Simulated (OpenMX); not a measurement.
# HfS under changes of volume

One of the cells (17.357 Å³/atom); the others are scaled copies at fixed shape and fractional positions:

```
Hf S
1.0
     3.40762    0.00000    0.00000
    -1.70381    2.95108    0.00000
     0.00000    0.00000    3.45195
Hf S
1 1
Cartesian
  0.0000 0.0000 0.0000
  1.7038 0.9837 1.7260
```

The cell comes from a database or a generator and needn't be the stable form of this composition.

```yaml
Program: OpenMX 3.8.5
Functional: PBE
Potentials_or_basis: OpenMX 2013 PBE set, Hf7.0-s3p2d2f1, S7.0-s2p2d1f1, fixed grid of 35 × 35 × 42 points
k_mesh: 9 × 9 × 9
Occupations: fermi-dirac, width 0.05 eV
Spin: no spin polarisation
```

```tsv
volume (Å³/atom)	energy over the lowest point (meV/atom)	largest force (eV/Å)
15.995	53.70	0.015
16.336	28.34	0.015
16.676	11.49	0.015
17.357	0.00	0.014
17.697	3.97	0.014
18.037	?	?
```

Question: What does the run at 18.037 Å³/atom give?

Answer: Energy over the lowest point 13.57 meV/atom; largest force 0.013 eV/Å.

Worked out: A Birch-Murnaghan fit of order 3 (a polynomial in V^(-2/3)) to the other rows has its minimum at 17.31 Å³/atom with B0 = V·E''(V) = 152 GPa and B' = 4.0 at fixed shape and positions, which overstates the stiffness. It gives 13.61 meV/atom at 18.037 Å³/atom, against the run's 13.57.

Energies are extrapolated to zero smearing.

Caveats: the basis of atomic orbitals isn't converged, which shifts pressures, moduli and gaps.

Timing: 6 timed runs behind this (PBE single point; inputs of 2 atoms) needed 90 s to 1.8 min of wall time each (median 1.7 min), on one thread of Arm Neoverse V2. Launch command: `openmx HfS.dat -nt 1 > HfS.std`. The hosts were shared, so the times are rough.
